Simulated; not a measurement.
# Sn2Pt (Fm-3m): settings compared, part 2 of 2

Earlier steps stand in the parts before.

## 3. Relaxation of cell and atoms, PBE+D4

Input file input.yaml:

```yaml
crystal:
  lattice:
    - [0.0, 3.2125, 3.2125]
    - [3.2125, 0.0, 3.2125]
    - [3.2125, 3.2125, 0.0]
  atoms:
    - { symbol: Pt, position: [0.0, 0.0, 0.0] }
    - { symbol: Sn, position: [0.75, 0.75, 0.75] }
    - { symbol: Sn, position: [0.25, 0.25, 0.25] }
hamiltonian:
  xc: pbe
  pseudopotentials: { kind: paw }
  dispersion: d4
kpoints:
  mp_grid: { grid: [7, 7, 7] }
scf:
  occupations: { method: fermi_dirac, width: 0.05 }
output:
  forces: true
  stress: true
  eigenvalues: true
relax:
  f_tol: 0.01
  max_steps: 40
  cell: { stress_tol: 0.05 }
```

Potentials or basis: built-in PAW.

On the command line:

```
$ dft run input.yaml --threads 2 --pin off --max-ram 5632MiB --backend cpu --events-out ev --progress --plain --runs-dir out
```

The log of the run:

```text
Warning: RAYON_NUM_THREADS=2 ignored (pool sized by the plan → 2); use --threads N
Engine: dft, x86_64-unknown-linux-gnu
Pseudopotentials: kind: paw
Pseudopotential: Pt, paw, valence charge 18, recommended cutoff 420 eV (normal), Pt.paw
Pseudopotential: Sn, paw, valence charge 14, recommended cutoff 420 eV (normal), Sn.paw
Functional definition: PBE
  parameter kappa = 0.804
  parameter beta = 0.06672455060314922
  exchange = pbe_x(kappa = kappa, mu = beta*pi^2/3)
  correlation = pbe_c(beta = beta)
Crystal: 3 atoms, lattice volume = 66.307 Å³
Basis set: ecut = 420 eV, 1291 PW (Γ), exchange–correlation on 64×64×64 points (8 copies of the dense FFT grid, shifted against one another)
Bands: 28, of which v1, the nominal top of the filled ones, is band 23 counted from 1 (22 counted from 0)
Symmetry: 48 space group operations
Space group: Fm-3m (ITA 225), of the structure as read, at distance tolerance 4.0e-5 Å
k-points: 20 of 343
Non-local potential: Pt, projectors of the file, l = 0: 3, l = 1: 2, l = 2: 2, l = 3: 1
Non-local potential: Sn, projectors of the file, l = 0: 2, l = 1: 2, l = 2: 2, l = 3: 2
[... 85 lines left out ...]
  E_smearing   = -0.009619  (= −TS)
  E_closure    = 0.000000  (closes the sum)
  Σ components = -24574.254883   (vs F -24574.254883, Δ=0.00e0)
--- Forces (eV/Å), atoms counted from 1 ---
  atom   1  Pt     0.00000000    -0.00000000     0.00000000
  atom   2  Sn     0.00000000    -0.00000000    -0.00000000
  atom   3  Sn     0.00000000     0.00000000     0.00000000
  max |Σ_I F_I| component: 4.63e-17 eV/Å
--- Stress (GPa, compression-positive) ---
       -0.017434       0.000000       0.000000
        0.000000      -0.017434       0.000000
        0.000000       0.000000      -0.017434
  P = ⅓ Tr σ = -0.0174 GPa (-0.174 kbar)
--- Band table (eV; the first three rows and the last of 20) ---
  k-point 0: bands = ["-84.7038", "-38.9442", "-38.9442", "-38.9442", "-7.7468", "-7.7468", "-7.6516", "-7.6516", "-7.6516", "-7.5195", "-7.5195", "-7.5195", "-7.4112", "-7.4112", "2.5532", "8.9999", "8.9999", "8.9999", "10.6264", "10.6264", "11.1888", "16.5271", "16.5271", "16.5271", "16.8686", "16.8686", "16.8686", "18.1798"]
  k-point 1: bands = ["-84.7038", "-38.9443", "-38.9442", "-38.9442", "-7.7304", "-7.7304", "-7.6488", "-7.6448", "-7.6448", "-7.5255", "-7.5255", "-7.5238", "-7.4283", "-7.4283", "2.7895", "8.3214", "9.1000", "9.1000", "10.5777", "10.5777", "11.8565", "14.2772", "15.5584", "15.5584", "16.9714", "17.2102", "17.2102", "18.1675"]
  k-point 2: bands = ["-84.7038", "-38.9445", "-38.9443", "-38.9443", "-7.6846", "-7.6846", "-7.6361", "-7.6257", "-7.6257", "-7.5428", "-7.5428", "-7.5402", "-7.4758", "-7.4758", "3.4720", "7.2089", "9.3168", "9.3168", "10.5367", "10.5367", "11.4435", "13.7365", "14.4426", "14.4426", "16.1306", "17.0519", "17.0519", "19.0256"]
  k-point 19: bands = ["-84.7038", "-38.9446", "-38.9445", "-38.9443", "-7.6715", "-7.6620", "-7.6391", "-7.6149", "-7.5837", "-7.5775", "-7.5569", "-7.5390", "-7.5042", "-7.4868", "5.9609", "6.0410", "8.2093", "9.0708", "10.2140", "10.4071", "10.6806", "10.9658", "12.0928", "15.4480", "17.0028", "18.3760", "19.7695", "20.0089"]
--- Relaxed structure (4 steps of the walk, 3 accepted, 1 SCFs on fresh bases) ---
  F+E_penalty+E_count = -24574.25488299 eV   max|allowed force component| = 8.635e-17 eV/Å   (the final SCF, on the basis selected at the relaxed cell)
  cell:  # Å, volume = 67.9804 Å³
    - [1.3375351586350922e-34, 3.2393002183164823, 3.2393002183164823]
    - [3.2393002183164823, 8.598440305511308e-35, 3.2393002183164823]
    - [3.2393002183164823, 3.2393002183164823, -1.146458707401508e-34]
  atoms:
    - { symbol: Pt, position: [-1.82121835093806e-35, 1.3112174469444667e-35, -8.53257451521648e-36] }
    - { symbol: Sn, position: [0.7500000000000001, 0.7500000000000001, 0.7500000000000001] }
    - { symbol: Sn, position: [0.25, 0.25, 0.25] }
```

It took 2.8 s on 2 threads of AMD EPYC 9R45 (Zen 5), shared host; peak memory 0.4 GiB.

What came out:

```yaml
Free_energy: -24574.2549 eV
Relaxed_volume: 22.66 Å³/atom
Relaxed_cell: a = 4.581 Å, b = 4.581 Å, c = 4.581 Å, α = 60.00°, β = 60.00°, γ = 60.00°
Space_group_after_relaxing_to_0.05_Å: Fm-3m (No. 225)
Energy_gained_by_relaxing: 4.8 meV/atom
Ionic_steps: 4
Pressure_after_relaxing: 0.0 GPa
Band_gap_on_the_k_mesh: none (metal or under the smearing width)
```

The path:
```
step  energy change (eV)  largest force (eV/Å)  volume (Å³)
   1              0.0000                0.0000        66.31
   2             -0.0133                0.0000        68.12
   3             -0.0135                0.0000        67.98
   4             -0.0143                0.0000        67.98
```

Final structure:
```
Pt Sn
1.0
     0.00000    3.23930    3.23930
     3.23930    0.00000    3.23930
     3.23930    3.23930    0.00000
Pt Sn
1 2
Direct
  0.00000 0.00000 0.00000
  0.75000 0.75000 0.75000
  0.25000 0.25000 0.25000
```

Caveat: the plane-wave basis is chosen anew once the cell has moved, so the energies of steps on either side of that aren't comparable; pairwise dispersion overbinds metals, which lowers pressure and volume. The run has no spin-orbit coupling, so splittings on Pt are missing.

## 4. Relaxation of cell and atoms, PBEsol+D3(BJ)

input.yaml, as its differences from that of step 3:

```diff
@@ -10,5 +10,5 @@
 hamiltonian:
-  xc: pbe
+  xc: pbesol
   pseudopotentials: { kind: paw }
-  dispersion: d4
+  dispersion: d3bj
 kpoints:
```

On the command line:

```
$ dft run input.yaml --threads 2 --pin off --max-ram 5632MiB --backend cpu --events-out ev --progress --plain --runs-dir out
```

Run time: 2.5 s. Hardware: 2 threads of AMD EPYC 9R45 (Zen 5), shared host; peak memory 0.41 GiB.

Results (log left out):

```
Free energy                            : -24286.2455 eV
Relaxed volume                         : 21.74 Å³/atom
Relaxed cell                           : a = 4.519 Å, b = 4.519 Å, c = 4.519 Å, α = 60.00°, β = 60.00°, γ = 60.00°
Space group after relaxing (to 0.05 Å) : Fm-3m (No. 225)
Energy gained by relaxing              : 2.2 meV/atom
Ionic steps                            : 4
Pressure after relaxing                : 0.0 GPa
Band gap on the k mesh                 : none (metal or under the smearing width)
```

Step by step:
```csv
step,energy change (eV),largest force (eV/Å),volume (Å³)
1,0.0000,0.0000,66.31
2,-0.0069,0.0000,65.29
3,-0.0069,0.0000,65.23
4,-0.0065,0.0000,65.23
```

Final structure:
```yaml
crystal:
  lattice:
    - [0.00000, 3.19507, 3.19507]
    - [3.19507, 0.00000, 3.19507]
    - [3.19507, 3.19507, 0.00000]
  atoms:
    - { symbol: Pt, position: [0.00000, 0.00000, 0.00000] }
    - { symbol: Sn, position: [0.75000, 0.75000, 0.75000] }
    - { symbol: Sn, position: [0.25000, 0.25000, 0.25000] }
```

Levels at points of the mesh, in eV from the Fermi level:
| k point | band 21 | band 22 | band 23 | band 24 | band 25 | band 26 |
| --- | --- | --- | --- | --- | --- | --- |
| (0.00, 0.00, 0.00) | -2.91 | 2.40 | 2.40 | 2.40 | 2.69 | 2.69 |

Caveat: the plane-wave basis is chosen anew once the cell has moved, so the energies of steps on either side of that aren't comparable; pairwise dispersion overbinds metals, which lowers pressure and volume; the PAW data sets come from PBE, with cores solved anew for the run's functional, which leaves a small shift of forces and pressure. Spin-orbit coupling is left out, which matters for the levels of Pt.

## 5. Overview

```csv
level,gap on the mesh (eV),pressure (GPa),relaxed volume (Å³/atom)
PBE+D3(BJ),none,0.0,22.64
PBE+D4,none,0.0,22.66
PBEsol+D3(BJ),none,0.0,21.74
```

Alike in all rows: task relaxation of cell and atoms; potentials or basis built-in PAW; no spin polarisation; cell relaxed; k mesh 7 × 7 × 7; cutoff (eV) 420; smearing fermi-dirac 0.05 eV.

Caveats: the plane-wave basis is chosen anew once the cell has moved, so the energies of steps on either side of that aren't comparable; pairwise dispersion overbinds metals, which lowers pressure and volume; the PAW data sets come from PBE, with cores solved anew for the run's functional, which leaves a small shift of forces and pressure (some runs).

Total energies depend on the potentials used, so only differences within one code and one set of settings carry meaning.
